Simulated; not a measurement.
**Optical constants of As2Ru**

These are results of DFT PBEsol, scalar-relativistic, plane waves, PAW, not measurements. Settings: 420 eV plane-wave cutoff, Γ-centred 8×6×12 mesh, Gaussian smearing of 0.01 eV. No spin polarisation.

Relaxed structure:
```
As Ru
1.0
     5.42647    0.00000    0.00000
     0.00000    6.16662    0.00000
     0.00000    0.00000    2.96560
As Ru
4 2
Direct
  0.17065 0.36497 0.00000
  0.82935 0.63503 0.00000
  0.67065 0.13503 0.50000
  0.32935 0.86497 0.50000
  0.00000 0.00000 0.00000
  0.50000 0.50000 0.50000
```

Independent-particle response (no local fields, no excitons) on a 12×10×20 mesh, broadened by 0.1 eV. Light polarised along x. The bands above those solved add 0.21 to ε₁ at zero frequency; that share is added as a constant.

Problem. Tabulate n, κ, the reflectivity and the absorption coefficient against photon energy.

Solution.
```tsv
E (eV)	n	κ	R	α (10⁵ cm⁻¹)
0.1	4.79	0.00	0.43	0.00
0.4	4.85	0.00	0.43	0.00
0.7	4.99	0.00	0.44	0.00
1.0	5.31	0.06	0.47	0.06
1.3	5.71	0.68	0.50	0.90
1.6	5.51	1.12	0.49	1.81
1.9	5.36	1.41	0.49	2.71
2.2	5.34	1.73	0.51	3.85
2.5	4.91	2.03	0.50	5.15
2.8	4.93	1.77	0.49	5.03
3.1	5.30	2.48	0.54	7.80
3.4	5.09	3.06	0.56	10.55
3.7	4.61	3.48	0.58	13.04
4.0	3.96	3.82	0.60	15.47
4.3	3.34	3.97	0.61	17.28
4.6	2.65	3.69	0.61	17.18
4.9	2.54	3.12	0.54	15.48
5.2	2.73	3.11	0.54	16.37
5.5	2.47	3.46	0.59	19.31
5.8	2.07	3.69	0.64	21.68
6.1	1.51	3.22	0.64	19.94
6.4	1.32	2.97	0.63	19.25
6.7	1.29	2.78	0.60	18.84
7.0	1.19	2.62	0.59	18.56
7.3	1.05	2.42	0.58	17.91
7.6	1.22	2.00	0.45	15.44
7.9	1.54	2.20	0.45	17.62
8.2	1.44	2.38	0.50	19.76
8.5	1.23	2.41	0.54	20.79
8.8	1.03	2.36	0.57	21.01
9.1	0.90	2.26	0.59	20.86
9.4	0.78	2.18	0.61	20.81
```

Problem. Where is the highest local maximum of ε₂ between 0.3 and 10 eV?

Solution. At 3.8 eV, where ε₂ = 32.4.

Problem. How do the static value and the gaps compare?

Solution. ε₁(0) = 22.95; on the self-consistent k mesh the Kohn–Sham gap is 0.44 eV and the least direct gap 0.88 eV.

Time and hardware: the PBEsol single point behind this (6 atoms in its input) took 3.4 min of wall time on 2 threads (processor not recorded). The program was a development build.
